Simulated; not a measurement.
## WN2 under changes of volume

One of the cells (13.180 Å³/atom); the others are scaled copies at fixed shape and fractional positions:

```
W N
1.0
     1.44500    0.83427    5.46667
    -1.44500    0.83427    5.46667
     0.00000   -1.66854    5.46667
W N
1 2
Direct
  0.00000 0.00000 0.00000
  0.82300 0.82300 0.82300
  0.17700 0.17700 0.17700
```

| Property | Result |
| --- | --- |
| Program | unnamed code |
| Functional | PBE |
| Potentials or basis | all-electron LAPW, scalar-relativistic |
| Cutoff | 427 eV (chosen from the basis error) |
| Basis error allowed | 0.001 eV/atom |
| k mesh | 11 × 11 × 11 |
| Occupations | fermi-dirac, width 0.05 eV |
| Spin | no spin polarisation |

| volume (Å³/atom) | energy over the lowest point (meV/atom) | pressure (GPa) | largest force (eV/Å) |
| --- | --- | --- | --- |
| 12.390 | 0.00 | -11.8 | 0.609 |
| 12.653 | 21.54 | -14.4 | 0.512 |
| 12.917 | 47.29 | -16.8 | 0.425 |
| 13.180 | 76.83 | -19.0 | 0.345 |
| 13.444 | 109.75 | -20.9 | 0.271 |
| 13.708 | ? | ? | ? |
| 13.971 | 184.28 | -24.1 | 0.134 |

Task: What does the run at 13.708 Å³/atom give?

Result: Energy over the lowest point 145.69 meV/atom; pressure -22.6 GPa; largest force 0.200 eV/Å.

Worked out: A Birch-Murnaghan fit of order 3 (a polynomial in V^(-2/3)) to the other rows has no minimum within the range. It gives 145.74 meV/atom at 13.708 Å³/atom, against the run's 145.69, and -dE/dV = -22.7 GPa, against -22.6.

Energies are extrapolated to zero smearing.

Timing: 7 timed runs behind this (PBE single point; inputs of 3 atoms) took 33 to 42 s of wall time each (median 38 s), on 2 threads of Intel Xeon at 2.7 GHz. Launch command: `dft run input.yaml --threads 2 --pin off --max-ram 6144MiB --backend cpu --events-out ev --progress --plain --runs-dir out`. The hosts were shared with other jobs. The program was a development build.
